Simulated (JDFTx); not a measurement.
TlI under changes of volume

One of the cells (36.991 Å³/atom); the others are scaled copies at fixed shape and fractional positions:

```
Tl I
1.0
     4.19800    0.00000    0.00000
     0.00000    4.19800    0.00000
     0.00000    0.00000    4.19800
Tl I
1 1
Direct
  0.00000 0.00000 0.00000
  0.50000 0.50000 0.50000
```

- Program: JDFTx 1.7.0 (patched build)
- Functional: PBEsol
- Potentials or basis: PseudoDojo-SR-PBEsol-0.4.1-standard with smoothed tails
- Cutoff: 952 eV
- Density cutoff: 7619 eV
- k mesh: 6 × 6 × 6
- Occupations: fermi-dirac, width 0.05 eV
- Spin: no spin polarisation

| volume (Å³/atom) | energy over the lowest point (meV/atom) | pressure (GPa) | gap on the mesh (eV) |
| --- | --- | --- | --- |
| 34.772 | 0.84 | 0.4 | 1.29 |
| 35.511 | 0.00 | -0.1 | 1.37 |
| 36.251 | ? | ? | ? |
| 36.991 | 4.60 | -0.9 | 1.52 |
| 37.731 | 9.54 | -1.2 | 1.59 |
| 38.471 | 15.95 | -1.5 | 1.65 |
| 39.211 | 23.65 | -1.8 | 1.71 |

Q: What does the run at 36.251 Å³/atom give?

A: Energy over the lowest point 1.35 meV/atom; pressure -0.5 GPa; gap on the mesh 1.45 eV.

Worked out: A Birch-Murnaghan fit of order 3 (a polynomial in V^(-2/3)) to the other rows has its minimum at 35.41 Å³/atom with B0 = V·E''(V) = 23 GPa and B' = 5.3. It gives 1.34 meV/atom at 36.251 Å³/atom, against the run's 1.35, and -dE/dV = -0.5 GPa, against -0.5. A straight line through the other rows of the gap, of slope 3.51 eV per unit of ln V, gives 1.44 eV, against the run's 1.45.

Energies are extrapolated to zero smearing.

Caveats: spin-orbit coupling is left out, which as a rule narrows the gap of such compounds by several tenths of an eV.

A mesh can miss the band edges.

Cost: 7 timed runs behind this (PBEsol equation of state; inputs of 2 atoms) needed 65 to 67 s of wall time each (median 66 s), on one thread of Arm Neoverse V2. Launch command: `jdftx -c 1 -i TlI.in -o TlI.out`. The hosts were shared with other jobs.
